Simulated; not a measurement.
**Electric field gradients in BeBr2**

```
Be Br
1.0
    -2.78450    5.20250    2.77150
     2.78450   -5.20250    2.77150
     2.78450    5.20250   -2.77150
Be Br
2 4
Direct
  0.25000 0.25000 0.00000
  0.75000 0.75000 0.00000
  0.11501 0.21420 0.32921
  0.88499 0.78580 0.67079
  0.38499 0.71420 0.09919
  0.61501 0.28580 0.90081
```

Atom numbers follow the list: Be1, Be2, Br3, Br4, Br5, Br6.

The cell is COD entry 1526850, as deposited and not checked against the literature; nothing was relaxed.

Levels of theory: DFT, PBE, all-electron PAW with datasets made for the crystal, scalar-relativistic; DFT, PBE, PAW with the program's default frozen-core files, scalar-relativistic.

For the crystal-made all-electron datasets (AE datasets): a Γ-centred 5×6×5 k mesh, Fermi–Dirac smearing of 0.02 eV, cutoff 220 eV (chosen by the program for this cell), no spin polarisation; this mesh doesn't keep the crystal's whole symmetry, which leaves small spurious terms. PAW takes a cutoff of 420 eV at this cell. The runs share mesh, smearing and spin set-up.

Vzz is the principal value of largest size of the traceless field-gradient tensor, in 10²¹ V/m², with its sign.

Give the field gradient at each independent site.


```
site  site symmetry  Vzz, AE datasets  Vzz, PAW
 Be1            222               0.0       0.0
 Br3            ..m             -23.4     -23.6
```

Timing: of two timed runs behind this (inputs of 6 atoms), the shorter took 21 s of wall time and the longer 34 s, on 2 threads (processor not recorded). The program was a development build.
